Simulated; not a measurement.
Hg4Pt (Im-3m): electronic heat capacity and spin susceptibility from the density of states

Theory: DFT PBE, scalar-relativistic, plane waves, PAW.

Cutoff 420 eV; k points 8×8×8 on the computed 5-atom cell (Γ-centred); Gaussian smearing, width 0.10 eV; no spin polarisation.

Relaxed cell: Im-3m, a = 6.368 Å, b = 6.368 Å, c = 6.368 Å, α = 90.00°, β = 90.00°, γ = 90.00°, 5 atoms in the primitive cell. Whether it is the stable form of this composition wasn't checked.

The density of states at the Fermi level is 0.895 states/eV in the cell of 5 atoms (1 formula unit; both spins, tetrahedra on a 12×12×12 mesh).

Task: What Sommerfeld coefficient and Pauli susceptibility does this give?

Result: Per formula unit N(E_F) = 0.895 states/eV. γ = (π²/3) k_B² N(E_F) N_A = 2.357 mJ/(mol K²) per state/eV, so γ = 2.1 mJ/(mol K²), a mole of formula units. χ_P = μ_B² N(E_F) N_A = 3.23×10⁻⁵ emu/mol per state/eV gives 2.9×10⁻⁵ emu/mol. This is the bare band result: a measured γ of the same phase is as a rule larger by a factor 1 + λ from phonons and spin fluctuations, the spin part of χ is larger by the Stoner factor, and a measured χ also holds orbital and core terms. N(E_F) at one energy is sensitive to the mesh where the density of states has sharp peaks.

Spin-orbit coupling is left out, which matters for the bands of heavy elements.

Run time: a run of the PBE single point behind this (5 atoms in its input) took 60 s (wall time) on one thread of Arm Neoverse V2. Command: `dft run input.yaml --threads 1 --pin off --max-ram 2560MiB --backend cpu --events-out ev --progress --plain --runs-dir out`. The host was shared with other jobs. The program was a development build.
